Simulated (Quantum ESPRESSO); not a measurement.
# Nb (Im-3m) in Quantum ESPRESSO: settings compared, part 2 of 2

Quantum ESPRESSO 7.5. Earlier steps stand in the parts before.

**3. Phonon dispersion, LDA**

Input file pw.in:

```
&CONTROL
  calculation = 'scf'
  prefix = 'pwscf'
  outdir = './tmp'
  pseudo_dir = './pseudo'
  tprnfor = .true.
  tstress = .true.
  disk_io = 'low'
/
&SYSTEM
  ibrav = 0
  nat = 1
  ntyp = 1
  ecutwfc = 45
  ecutrho = 360
  nbnd = 12
  occupations = 'smearing'
  smearing = 'mv'
  degauss = 0.01469973
/
&ELECTRONS
  conv_thr = 2d-10
  electron_maxstep = 120
  mixing_beta = 0.5
/
ATOMIC_SPECIES
Nb    92.9064 nb_lda_v1.uspp.F.UPF
CELL_PARAMETERS angstrom
  -1.6639500000    1.6639500000    1.6639500000
   1.6639500000   -1.6639500000    1.6639500000
   1.6639500000    1.6639500000   -1.6639500000
ATOMIC_POSITIONS crystal
Nb     0.0000000000    0.0000000000    0.0000000000
K_POINTS automatic
12 12 12 0 0 0
```

Input file relax.in:

```
&CONTROL
  calculation = 'vc-relax'
  prefix = 'pwscf'
  outdir = './tmp'
  pseudo_dir = './pseudo'
  tprnfor = .true.
  tstress = .true.
  disk_io = 'low'
  nstep = 40
  forc_conv_thr = 0.0001
  etot_conv_thr = 1d-06
/
&SYSTEM
  ibrav = 0
  nat = 1
  ntyp = 1
  ecutwfc = 45
  ecutrho = 360
  nbnd = 12
  occupations = 'smearing'
  smearing = 'mv'
  degauss = 0.01469973
/
&ELECTRONS
  conv_thr = 2d-10
  electron_maxstep = 120
  mixing_beta = 0.5
/
&IONS
  ion_dynamics = 'bfgs'
/
&CELL
  cell_dynamics = 'bfgs'
  press = 0
  press_conv_thr = 0.2
/
ATOMIC_SPECIES
Nb    92.9064 nb_lda_v1.uspp.F.UPF
CELL_PARAMETERS angstrom
  -1.6639500000    1.6639500000    1.6639500000
   1.6639500000   -1.6639500000    1.6639500000
   1.6639500000    1.6639500000   -1.6639500000
ATOMIC_POSITIONS crystal
Nb     0.0000000000    0.0000000000    0.0000000000
K_POINTS automatic
12 12 12 0 0 0
```

Input file scf2.in:

```
&CONTROL
  calculation = 'scf'
  prefix = 'pwscf'
  outdir = './tmp'
  pseudo_dir = './pseudo'
  tprnfor = .true.
  tstress = .true.
  disk_io = 'low'
/
&SYSTEM
  ibrav = 0
  nat = 1
  ntyp = 1
  ecutwfc = 45
  ecutrho = 360
  nbnd = 12
  occupations = 'smearing'
  smearing = 'mv'
  degauss = 0.01469973
/
&ELECTRONS
  conv_thr = 1d-13
  electron_maxstep = 120
  mixing_beta = 0.5
  startingpot = 'file'
  startingwfc = 'file'
/
ATOMIC_SPECIES
Nb    92.9064 nb_lda_v1.uspp.F.UPF
CELL_PARAMETERS angstrom
  -1.6232515295    1.6232515295    1.6232515295
   1.6232515295   -1.6232515295    1.6232515295
   1.6232515295    1.6232515295   -1.6232515295
ATOMIC_POSITIONS crystal
Nb     0.0000000000    0.0000000000    0.0000000000
K_POINTS automatic
12 12 12 0 0 0
```

Input file ph.in:

```
phonon_bands of Nb
&INPUTPH
  prefix = 'pwscf'
  outdir = './tmp'
  tr2_ph = 1d-18
  fildyn = 'dyn'
  niter_ph = 90
  alpha_mix(1) = 0.4
  ldisp = .true.
  nq1 = 3
  nq2 = 3
  nq3 = 3
/
```

Input file q2r.in:

```
&INPUT
  fildyn = 'dyn'
  zasr = 'crystal'
  flfrc = 'fc'
/
```

Input file matdyn.in:

```
&INPUT
  asr = 'crystal'
  flfrc = 'fc'
  flfrq = 'freq'
  q_in_cryst_coord = .true.
  flvec = ' '
/
80
 0.0000000000  0.0000000000  0.0000000000
 0.0312500000 -0.0312500000  0.0312500000
 0.0625000000 -0.0625000000  0.0625000000
 0.0937500000 -0.0937500000  0.0937500000
 0.1250000000 -0.1250000000  0.1250000000
 0.1562500000 -0.1562500000  0.1562500000
 0.1875000000 -0.1875000000  0.1875000000
 0.2187500000 -0.2187500000  0.2187500000
 0.2500000000 -0.2500000000  0.2500000000
 0.2812500000 -0.2812500000  0.2812500000
 0.3125000000 -0.3125000000  0.3125000000
 0.3437500000 -0.3437500000  0.3437500000
 0.3750000000 -0.3750000000  0.3750000000
 0.4062500000 -0.4062500000  0.4062500000
 0.4375000000 -0.4375000000  0.4375000000
 0.4687500000 -0.4687500000  0.4687500000
 0.5000000000 -0.5000000000  0.5000000000
 0.4545454545 -0.4545454545  0.5000000000
 0.4090909091 -0.4090909091  0.5000000000
 0.3636363636 -0.3636363636  0.5000000000
 0.3181818182 -0.3181818182  0.5000000000
 0.2727272727 -0.2727272727  0.5000000000
 0.2272727273 -0.2272727273  0.5000000000
 0.1818181818 -0.1818181818  0.5000000000
 0.1363636364 -0.1363636364  0.5000000000
 0.0909090909 -0.0909090909  0.5000000000
 0.0454545455 -0.0454545455  0.5000000000
 0.0000000000  0.0000000000  0.5000000000
 0.0000000000  0.0000000000  0.4583333333
 0.0000000000  0.0000000000  0.4166666667
 0.0000000000  0.0000000000  0.3750000000
 0.0000000000  0.0000000000  0.3333333333
 0.0000000000  0.0000000000  0.2916666667
 0.0000000000  0.0000000000  0.2500000000
 0.0000000000  0.0000000000  0.2083333333
 0.0000000000  0.0000000000  0.1666666667
 0.0000000000  0.0000000000  0.1250000000
 0.0000000000  0.0000000000  0.0833333333
 0.0000000000  0.0000000000  0.0416666667
 0.0000000000  0.0000000000  0.0000000000
 0.0166666667  0.0166666667  0.0166666667
 0.0333333333  0.0333333333  0.0333333333
 0.0500000000  0.0500000000  0.0500000000
 0.0666666667  0.0666666667  0.0666666667
 0.0833333333  0.0833333333  0.0833333333
 0.1000000000  0.1000000000  0.1000000000
 0.1166666667  0.1166666667  0.1166666667
 0.1333333333  0.1333333333  0.1333333333
 0.1500000000  0.1500000000  0.1500000000
 0.1666666667  0.1666666667  0.1666666667
 0.1833333333  0.1833333333  0.1833333333
 0.2000000000  0.2000000000  0.2000000000
 0.2166666667  0.2166666667  0.2166666667
 0.2333333333  0.2333333333  0.2333333333
 0.2500000000  0.2500000000  0.2500000000
 0.2666666667  0.2000000000  0.2666666667
 0.2833333333  0.1500000000  0.2833333333
 0.3000000000  0.1000000000  0.3000000000
 0.3166666667  0.0500000000  0.3166666667
 0.3333333333  0.0000000000  0.3333333333
 0.3500000000 -0.0500000000  0.3500000000
 0.3666666667 -0.1000000000  0.3666666667
 0.3833333333 -0.1500000000  0.3833333333
 0.4000000000 -0.2000000000  0.4000000000
 0.4166666667 -0.2500000000  0.4166666667
 0.4333333333 -0.3000000000  0.4333333333
 0.4500000000 -0.3500000000  0.4500000000
 0.4666666667 -0.4000000000  0.4666666667
 0.4833333333 -0.4500000000  0.4833333333
 0.5000000000 -0.5000000000  0.5000000000
 0.2500000000  0.2500000000  0.2500000000
 0.2222222222  0.2222222222  0.2777777778
 0.1944444444  0.1944444444  0.3055555556
 0.1666666667  0.1666666667  0.3333333333
 0.1388888889  0.1388888889  0.3611111111
 0.1111111111  0.1111111111  0.3888888889
 0.0833333333  0.0833333333  0.4166666667
 0.0555555556  0.0555555556  0.4444444444
 0.0277777778  0.0277777778  0.4722222222
 0.0000000000  0.0000000000  0.5000000000
```

Input file matdyn_dos.in:

```
&INPUT
  asr = 'crystal'
  flfrc = 'fc'
  dos = .true.
  fldos = 'phdos'
  nk1 = 18
  nk2 = 18
  nk3 = 18
  deltaE = 1
  flvec = ' '
  flfrq = ' '
/
```

Input file matdyn_mesh.in:

```
&INPUT
  asr = 'crystal'
  flfrc = 'fc'
  flfrq = 'mesh'
  q_in_cryst_coord = .true.
  flvec = ' '
/
1000
 0.05000000  0.05000000  0.05000000
 0.05000000  0.05000000  0.15000000
 0.05000000  0.05000000  0.25000000
[... 997 further points of the even 10 x 10 x 10 mesh, shifted by half a step ...]
```

Potentials or basis: GBRV 1.5 LDA.

The run is started by

```sh
$ OMP_NUM_THREADS=1 mpirun -n 4 pw.x -nk 4 -in pw.in > pw.out
$ OMP_NUM_THREADS=1 mpirun -n 4 pw.x -nk 4 -in relax.in > relax.out
$ OMP_NUM_THREADS=1 mpirun -n 4 pw.x -nk 4 -in scf2.in > scf2.out
$ OMP_NUM_THREADS=1 mpirun -n 4 ph.x -nk 4 -in ph.in > ph.out
$ OMP_NUM_THREADS=1 mpirun -n 1 q2r.x -in q2r.in > q2r.out
$ OMP_NUM_THREADS=1 mpirun -n 1 matdyn.x -in matdyn.in > matdyn.out
$ OMP_NUM_THREADS=1 mpirun -n 1 matdyn.x -in matdyn_dos.in > matdyn_dos.out
$ OMP_NUM_THREADS=1 mpirun -n 1 matdyn.x -in matdyn_mesh.in > matdyn_mesh.out
```

pw.out:

```text
This program is part of the open-source Quantum ESPRESSO suite
     for quantum simulation of materials; please cite
[... 6 lines left out ...]
     using ibrav=0 with symmetry is DISCOURAGED, use correct ibrav instead

     K-points division:     npool     =       4
     Subspace diagonalization in iterative solution of the eigenvalue problem:
     a serial algorithm will be used

     G-vector sticks info
     --------------------
     sticks:   dense  smooth     PW     G-vecs:    dense   smooth      PW
     Sum         801     399    159                14363     5089    1253

     Using Slab Decomposition

     bravais-lattice index     =            0
     lattice parameter (alat)  =       5.4463  a.u.
     unit-cell volume          =     124.3591 (a.u.)^3
     number of atoms/cell      =            1
     number of atomic types    =            1
     number of electrons       =        13.00
     number of Kohn-Sham states=           12
     kinetic-energy cutoff     =      45.0000  Ry
     charge density cutoff     =     360.0000  Ry
     scf convergence threshold =      2.0E-10
     mixing beta               =       0.5000
     number of iterations used =            8  plain     mixing
     Exchange-correlation= SLA  PZ   NOGX NOGC
                           (   1   1   0   0   0   0   0)

     celldm(1)=   5.446278  celldm(2)=   0.000000  celldm(3)=   0.000000
     celldm(4)=   0.000000  celldm(5)=   0.000000  celldm(6)=   0.000000

     crystal axes: (cart. coord. in units of alat)
               a(1) = (  -0.577350   0.577350   0.577350 )
               a(2) = (   0.577350  -0.577350   0.577350 )
               a(3) = (   0.577350   0.577350  -0.577350 )

     reciprocal axes: (cart. coord. in units 2 pi/alat)
               b(1) = ( -0.000000  0.866025  0.866025 )
               b(2) = (  0.866025 -0.000000  0.866025 )
               b(3) = (  0.866025  0.866025  0.000000 )

     PseudoPot. # 1 for Nb read from file:
     nb_lda_v1.uspp.F.UPF
     Pseudo is Ultrasoft + core correction, Zval = 13.0
     Generated by new atomic code, or converted to UPF format
     Using radial grid of  887 points,  6 beta functions with:
                l(1) =   0
                l(2) =   0
                l(3) =   1
                l(4) =   1
                l(5) =   2
                l(6) =   2
     Q(r) pseudized with  6 coefficients,  rinner =    1.000   1.000   1.000
                                                       1.000   1.000

     atomic species   valence    mass     pseudopotential
     Nb               13.00    92.90640     Nb( 1.00)

     48 Sym. Ops., with inversion, found

   Cartesian axes

     site n.     atom                  positions (alat units)
         1        Nb     tau(   1) = (   0.0000000   0.0000000   0.0000000  )

     number of k points=    72  Marzari-Vanderbilt smearing, width (Ry)=  0.0147
                       cart. coord. in units 2pi/alat
        k(    1) = (   0.0000000   0.0000000   0.0000000), wk =   0.0011574
        k(    2) = (   0.0721688   0.0721688   0.0000000), wk =   0.0138889
        k(    3) = (   0.1443376   0.1443376   0.0000000), wk =   0.0138889
        k(    4) = (   0.2165064   0.2165064   0.0000000), wk =   0.0138889
        k(    5) = (   0.2886751   0.2886751   0.0000000), wk =   0.0138889
        k(    6) = (   0.3608439   0.3608439   0.0000000), wk =   0.0138889
[... 64 lines left out ...]
        k(   71) = (  -0.8660254  -0.0721688  -0.0721688), wk =   0.0138889
        k(   72) = (  -0.8660254  -0.8660254  -0.8660254), wk =   0.0011574

     Dense  grid:    14363 G-vectors     FFT dimensions: (  36,  36,  36)

     Smooth grid:     5089 G-vectors     FFT dimensions: (  24,  24,  24)

     Initial potential from superposition of free atoms

     starting charge      12.9978, renormalised to      13.0000
     Starting wfcs are   13 randomized atomic wfcs

     Self-consistent Calculation

     iteration #  1     ecut=    45.00 Ry     beta= 0.50
     Davidson diagonalization with overlap
     ethr =  1.00E-02,  avg # of iterations =  4.1

     Threshold (ethr) on eigenvalues was too large:
     Diagonalizing with lowered threshold

     Davidson diagonalization with overlap
     ethr =  6.97E-04,  avg # of iterations =  1.2

     total energy              =    -118.07694148 Ry
     estimated scf accuracy    <       0.09139363 Ry

     iteration #  2     ecut=    45.00 Ry     beta= 0.50
     Davidson diagonalization with overlap
     ethr =  7.03E-04,  avg # of iterations =  2.1
[... 36 lines left out ...]
     total energy              =    -118.08937639 Ry
     estimated scf accuracy    <          8.4E-10 Ry

     iteration #  8     ecut=    45.00 Ry     beta= 0.50
     Davidson diagonalization with overlap
     ethr =  6.44E-12,  avg # of iterations =  2.1

     End of self-consistent calculation

          k = 0.0000 0.0000 0.0000 (   627 PWs)   bands (ev):

   -37.0311 -12.4294 -12.4294 -12.4294  11.3345  17.5703  17.5703  17.5703
    20.3978  20.3978  31.3711  31.3711

          k = 0.0722 0.0722 0.0000 (   631 PWs)   bands (ev):

   -37.0162 -12.5213 -12.4575 -12.4302  11.6119  17.4029  17.5268  17.8371
    20.1564  20.4002  31.5888  31.8508
[... 343 lines left out ...]
   -36.6550 -13.3341 -13.2760 -13.2514  13.7840  13.8342  21.5561  21.7110
    22.7348  26.0187  26.6446  27.2040

          k =-0.8660-0.8660-0.8660 (   682 PWs)   bands (ev):

   -36.6442 -13.3066 -13.3066 -13.3066  13.6160  13.6160  22.6878  22.6878
    22.6878  26.0800  26.0800  26.0800

     the Fermi energy is    17.1760 ev

!    total energy              =    -118.08937639 Ry
     estimated scf accuracy    <          9.9E-11 Ry
     smearing contrib. (-TS)   =       0.00069346 Ry
     internal energy E=F+TS    =    -118.09006984 Ry

     The total energy is F=E-TS. E is the sum of the following terms:
     one-electron contribution =     -17.20331774 Ry
     hartree contribution      =      15.20808702 Ry
     xc contribution           =     -18.29739938 Ry
     ewald contribution        =     -97.79743974 Ry

     convergence has been achieved in   8 iterations

     Forces acting on atoms (cartesian axes, Ry/au):

     atom    1 type  1   force =     0.00000000    0.00000000    0.00000000

     Total force =     0.000000     Total SCF correction =     0.000000

     Computing stress (Cartesian axis) and pressure

          total   stress  (Ry/bohr**3)                   (kbar)     P=     -128.23
  -0.00087172  -0.00000000  -0.00000000         -128.23       -0.00       -0.00
  -0.00000000  -0.00087172  -0.00000000           -0.00     -128.23       -0.00
  -0.00000000  -0.00000000  -0.00087172           -0.00       -0.00     -128.23

=------------------------------------------------------------------------------=
   JOB DONE.
=------------------------------------------------------------------------------=
```

What came out:

```yaml
Free_energy: -1606.7412 eV
Relaxed_volume: 17.11 Å³/atom
Relaxed_cell: a = 2.812 Å, b = 2.812 Å, c = 2.812 Å, α = 109.47°, β = 109.47°, γ = 109.47°
Space_group_after_relaxing_to_0.05_Å: Im-3m (No. 229)
Pressure_after_relaxing: 0.0 GPa
Band_gap_on_the_k_mesh: none (metal or under the smearing width)
Highest_phonon_frequency: 216 cm⁻¹
Zero-point_energy: 0.028 eV/atom
```

Step by step:
| step | energy change (eV) | largest force (eV/Å) | pressure (GPa) | volume (Å³) |
| --- | --- | --- | --- | --- |
| 1 | 0.0000 | 0.0000 | -12.82 | 18.43 |
| 2 | -0.0551 | 0.0000 | -1.60 | 17.25 |
| 3 | -0.0557 | 0.0000 | 0.18 | 17.09 |
| 4 | -0.0558 | 0.0000 | 0.00 | 17.11 |

Final structure:
```
Nb
1.0
    -1.62325    1.62325    1.62325
     1.62325   -1.62325    1.62325
     1.62325    1.62325   -1.62325
Nb
1
Direct
  0.00000 0.00000 0.00000
```

Phonon frequencies in cm⁻¹ (negative: imaginary):
```
               q point  frequencies
 (0.000, 0.000, 0.000)        0 0 0
(0.219, -0.219, 0.219)  128 128 156
(0.438, -0.438, 0.438)  210 210 212
(0.273, -0.273, 0.500)  173 183 214
 (0.000, 0.000, 0.458)  120 130 193
 (0.000, 0.000, 0.167)     66 82 83
 (0.050, 0.050, 0.050)     54 60 60
 (0.167, 0.167, 0.167)  136 136 151
 (0.283, 0.150, 0.283)  130 158 158
(0.400, -0.200, 0.400)  153 204 204
 (0.250, 0.250, 0.250)  148 148 148
 (0.056, 0.056, 0.444)  124 130 192
```

Phonon frequencies at the corners of the path (cm⁻¹, interpolated; i marks imaginary ones):
```tsv
point	frequencies
Γ	0 0 0
H	214 214 214
N	120 131 195
P	148 148 148
```

Phonon states per cell in windows of 10 cm⁻¹ (negative: imaginary):
```tsv
from (cm⁻¹)	total
0	0.00
10	0.00
20	0.00
30	0.01
40	0.01
50	0.02
60	0.02
70	0.03
80	0.05
90	0.07
100	0.11
110	0.28
120	0.42
130	0.33
140	0.27
150	0.23
160	0.24
170	0.23
180	0.23
190	0.22
200	0.16
210	0.07
```

Harmonic thermodynamics per atom at this volume (zero-point energy 27.5 meV, Debye temperature from the second moment 283 K):
```csv
T (K),free energy (meV),entropy (k_B),heat capacity Cv (k_B)
50,27.2,0.32,0.88
100,23.6,1.36,2.08
200,4.0,3.06,2.72
298.15,-26.9,4.18,2.87
500,-113.8,5.69,2.95
800,-280.2,7.08,2.98
```

Caveat: the q mesh is small, so phonon branches between its points and thermal values are rough.
